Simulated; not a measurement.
**BaTiO3: Gd on a Ti site**

Level of theory: PBE, collinear spin, scalar-relativistic; plane waves to 420 eV (PAW set soft_2), k-mesh 2×2×2 shifted by half a step.

The relaxed host crystal (Kohn–Sham gap 2.39 eV):

```
Ba Ti O
1.0
     3.97251    0.00000    0.00000
     0.00000    2.89044    2.91539
     0.00000   -2.89044    2.91539
Ba Ti O
1 1 3
Cartesian
  0.0000 0.0000 0.0483
  1.9863 0.0000 3.0580
  1.9863 1.3967 4.2655
  1.9863 -1.3967 4.2655
  0.0000 0.0000 2.8224
```

Supercell of 30 atoms, rows of the matrix [[1,-1,-1],[-1,-1,-1],[0,1,-2]] times the cell vectors; Gd on a Ti site at (0.500, 0.524, 0.524) in fractions of the cell above. Atoms are relaxed at the host's cell. The cell loses 1 of its 6 Ti, so this is a heavily doped crystal.

Distances from the Gd atom (Å), by shell of the perfect crystal:

```csv
shell,perfect crystal,"relaxed, charge 0"
2 O,1.85,2.21 (2.20 to 2.22)
2 O,2.00,2.17
2 O,2.27,2.28
```

```json
{"charge": "0", "moment of the cell (μB)": "6.00", "moment on Gd (μB)": "6.68", "4f electrons on Gd": "7.2", "gap of the cell on the mesh (eV)": "0.00", "carriers": "in a band of the host or near its edge"}
```

On this mesh the host's own supercell has a gap of 2.59 eV.

At charge 0 a carrier lies in a band of the host or at its edge (levels aligned by the semicore states), so it isn't shown to be bound to the defect (semilocal functionals spread carriers too far and can miss a bound one), and no level is taken from that state.

No formation energy is given, since the neutral cell holds a carrier in a band.

Relaxed cell at charge 0:

```
BaTiO3 Gd_Ti charge 0
1.0
     3.9725    0.0000   -5.8308
    -3.9725    0.0000   -5.8308
     0.0000    8.6713   -2.9154
Ba Gd Ti O
6 1 5 18
Direct
  0.3342 0.3246 0.6667
  0.1691 0.1619 0.3296
  0.9990 0.9971 0.0031
  0.8246 0.8342 0.6667
  0.6619 0.6691 0.3296
  0.4971 0.4990 0.0031
  0.8325 0.3325 0.6643
  0.6560 0.1560 0.3368
  0.4956 0.9956 0.9974
  0.3150 0.8150 0.6672
  0.1652 0.6652 0.3246
  0.9924 0.4924 0.0063
  0.6544 0.1544 0.8488
  0.5087 0.0087 0.4896
  0.3378 0.8378 0.1719
  0.1714 0.6714 0.8316
  0.0197 0.5197 0.4855
  0.8440 0.3440 0.1601
  0.7463 0.2463 0.4822
  0.5883 0.0883 0.1694
  0.4195 0.9195 0.8492
  0.2522 0.7522 0.5035
  0.0928 0.5928 0.1663
  0.9305 0.4305 0.8443
  0.5776 0.6204 0.6673
  0.4229 0.4240 0.3250
  0.2525 0.2549 0.0089
  0.1204 0.0776 0.6673
  0.9240 0.9229 0.3250
  0.7549 0.7525 0.0089
```

Caveats: Gd without a U keeps its half-filled shell, but its 4f levels lie too near the Fermi level; open f or d shells may hold a state above the lowest; semilocal functionals make gaps too small, which shifts levels too; small supercell, so energies and levels can be off by tenths of an eV; the atoms kept the symmetry of the start, so a distorted state could lie lower.

Gd enters the Ti site as Gd³⁺ with a half-filled 4f shell, one electron short of the Ti⁴⁺ it replaces, and so acts as an acceptor. The cell moment of 6.00 μB alone would also fit 4f⁶ Gd⁴⁺, but the 4f count of 7.2 and the local moment of 6.68 μB argue against it. The missing electron therefore probably comes from O 2p states at the valence-band top, leaving a ligand spin antiparallel to the 4f shell. That alignment may reflect p–f hybridisation, or merely where the functional places the 4f levels.

The larger Gd ion pushes the nearest oxygens outward, from 1.85 to 2.21 Å, while the longest listed contacts barely move. The strong off-centring of the host site is thus largely lost, as expected when Ti 3d states, whose mixing with O 2p drives the polar distortion, are replaced by a more ionic bond. Whether Gd would rather occupy the roomier Ba site, where it would be a donor, remains untested.

Timing: 5 of the runs behind this took 3.9 s to 2.1 min of wall time each (median 16 s), on 8 threads of Arm Neoverse V1. Of these: PBE single point (30 atoms), 3.9 s; PBE cell relaxation (5 atoms), 16 s; PBE phonon run, 27 s; PBE relaxation (30 atoms), 2.1 min. Launch command: `dft run input.yaml --threads 8 --pin off --max-ram 16384MiB --backend cpu --events-out ev --progress --plain --runs-dir out`. The times give a sense of scale, and aren't a controlled comparison. The machines were shared, and the program was a development build.
